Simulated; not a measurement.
# ZnH4N2O8: what a change does to the field gradients

Base: a COD entry whose atoms were relaxed with PBE, the cell held.

```yaml
crystal:
  lattice:
    - [5.75400, 0.00000, 0.00000]
    - [0.00000, 5.97800, 0.00000]
    - [-0.15382, 0.00000, 8.55562]
  atoms:
    - { symbol: Zn, position: [0.50000, 0.00000, 0.50000] }
    - { symbol: Zn, position: [0.50000, 0.50000, 0.00000] }
    - { symbol: H, position: [0.68491, 0.32815, 0.38733] }
    - { symbol: H, position: [0.31509, 0.82815, 0.11267] }
    - { symbol: H, position: [0.31509, 0.67185, 0.61267] }
    - { symbol: H, position: [0.68491, 0.17185, 0.88733] }
    - { symbol: H, position: [0.90144, 0.21666, 0.46927] }
    - { symbol: H, position: [0.09856, 0.71666, 0.03073] }
    - { symbol: H, position: [0.09856, 0.78334, 0.53073] }
    - { symbol: H, position: [0.90144, 0.28334, 0.96927] }
    - { symbol: N, position: [0.24773, 0.34486, 0.29724] }
    - { symbol: N, position: [0.75227, 0.84486, 0.20276] }
    - { symbol: N, position: [0.75227, 0.65514, 0.70276] }
    - { symbol: N, position: [0.24773, 0.15514, 0.79724] }
    - { symbol: O, position: [0.07075, 0.41843, 0.23456] }
    - { symbol: O, position: [0.92925, 0.91843, 0.26544] }
    - { symbol: O, position: [0.92925, 0.58157, 0.76544] }
    - { symbol: O, position: [0.07075, 0.08157, 0.73456] }
    - { symbol: O, position: [0.44952, 0.37842, 0.24093] }
    - { symbol: O, position: [0.55048, 0.87842, 0.25907] }
    - { symbol: O, position: [0.55048, 0.62158, 0.75907] }
    - { symbol: O, position: [0.44952, 0.12158, 0.74093] }
    - { symbol: O, position: [0.23468, 0.23021, 0.42368] }
    - { symbol: O, position: [0.76532, 0.73021, 0.07632] }
    - { symbol: O, position: [0.76532, 0.76979, 0.57632] }
    - { symbol: O, position: [0.23468, 0.26979, 0.92368] }
    - { symbol: O, position: [0.73697, 0.25483, 0.48499] }
    - { symbol: O, position: [0.26303, 0.75483, 0.01501] }
    - { symbol: O, position: [0.26303, 0.74517, 0.51501] }
    - { symbol: O, position: [0.73697, 0.24517, 0.98499] }
```

Atom numbers follow the list; atoms alike are taken as one site, whose name carries the number of the first.

Method: Kohn–Sham DFT, PBE, plane waves and PAW, scalar-relativistic, 420 eV cutoff, Γ-centred 4×4×3 k-points, Fermi–Dirac smearing 0.02 eV.

Gradients in 10²¹ V/m²:

| site | atoms | V_zz base | η base | V_zz variant | η variant |
| --- | --- | --- | --- | --- | --- |
| Zn | 1, 2 | -5.65 | 0.32 | -5.36 | 0.31 |
| H3 | 3, 4, 5, 6 | 3.48 | 0.11 | 3.49 | 0.11 |
| H7 | 7, 8, 9, 10 | 3.50 | 0.11 | 3.56 | 0.11 |
| N | 11, 12, 13, 14 | -1.52 | 0.75 | -1.51 | 0.76 |
| O15 | 15, 16, 17, 18 | -20.5 | 0.90 | -20.5 | 0.90 |
| O19 | 19, 20, 21, 22 | 21.5 | 0.49 | 21.6 | 0.49 |
| O23 | 23, 24, 25, 26 | 21.6 | 0.48 | 21.6 | 0.49 |
| O27 | 27, 28, 29, 30 | -12.64 | 0.74 | -12.73 | 0.74 |

**Question.** Which change was made?
A. volume scaled by 1.06, ions relaxed
B. atom 20 (O) moved by 0.05 Å along (0.037, 0.032, -0.008) Å
C. x stretched by 1 %, ions relaxed
D. x compressed by 3 %, ions relaxed

**Answer.** C. The largest change of V_zz is on Zn, from -5.65 to -5.36. In per cent, |V_zz| changes by -5 on Zn, 0 to +2 on H, 0 on N, 0 to +1 on O (all sites that start above 0.5).

The lattice is static: at room temperature water may turn and average the couplings of its hydrogen.

Timing: 5 timed runs behind this (inputs of 30 atoms) took 41 s to 2.1 min of wall time each (median 73 s), on 4 threads of Arm Neoverse V1. Launch command: `dft run input.yaml --threads 4 --pin off --max-ram 8192MiB --backend cpu --events-out ev --progress --plain --runs-dir out`. The hosts were shared with other jobs. The program was a development build.
